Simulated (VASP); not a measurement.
TePtSe:

```
Pt Te Se
1.0
     3.90767    0.00000    0.00000
    -1.95383    3.38414    0.00000
     0.00000    0.00000    5.34241
Pt Te Se
1 1 1
Direct
  0.33333 0.66667 0.99249
  0.00000 0.00000 0.25261
  0.66667 0.33333 0.75490
```

The cell comes from a database or a generator and needn't be the stable form of this composition.

| Item | Value |
| --- | --- |
| Program | VASP 6.6.1 |
| Task | relaxation of cell and atoms |
| Functional | PBE |
| Potentials or basis | VASP PAW PBE potentials, release 64 (Pt, Te, Se) |
| Cutoff | 600 eV |
| k mesh | 8 × 8 × 5 |
| Occupations | fermi-dirac, width 0.05 eV |
| Spin | no spin polarisation |
| Hubbard terms | Pt d U = 2 eV |

At the start: pressure 1.1 GPa; volume 23.55 Å³/atom.

Task: How do energy, volume and symmetry change on relaxing?

Result: Over 11 steps the energy falls by 2.1 meV/atom and the volume is 23.32 Å³/atom (-1.0 %); space group P3m1 (No. 156, to 0.05 Å).

Step by step:
```
step  energy change (eV)  largest force (eV/Å)  pressure (GPa)  volume (Å³)
   1              0.0000                0.1702            1.06        70.65
   2              0.0023                0.1740           -1.60        72.25
   3             -0.0031                0.0278           -0.13        71.33
   4             -0.0037                0.0229           -0.12        71.23
   5             -0.0044                0.0953           -0.04        70.96
   6             -0.0049                0.0768           -0.07        70.81
   7             -0.0056                0.0685           -0.08        70.38
   8             -0.0061                0.0310            0.06        70.06
   9             -0.0062                0.0147            0.11        69.92
  10             -0.0060                0.0497           -0.26        70.08
  11             -0.0062                0.0061            0.01        69.97
```

Final structure:
```
CELL_PARAMETERS angstrom
3.93669 0.00000 0.00000
-1.96834 3.40927 0.00000
0.00000 0.00000 5.21306
ATOMIC_POSITIONS crystal
Pt 0.33333 0.66667 0.99167
Te 0.00000 0.00000 0.25842
Se 0.66667 0.33333 0.74991
```

Caveat: U without spin polarisation on a metal has little footing.

Time and hardware: the PBE+U cell relaxation behind this (3 atoms in its input) needed 2.3 min of wall time on one MPI rank of Intel Xeon Platinum 8559C (Emerald Rapids). The command was `mpirun -np 1 vasp_std > vasp.out`. The host was shared with other jobs, which can slow a run.
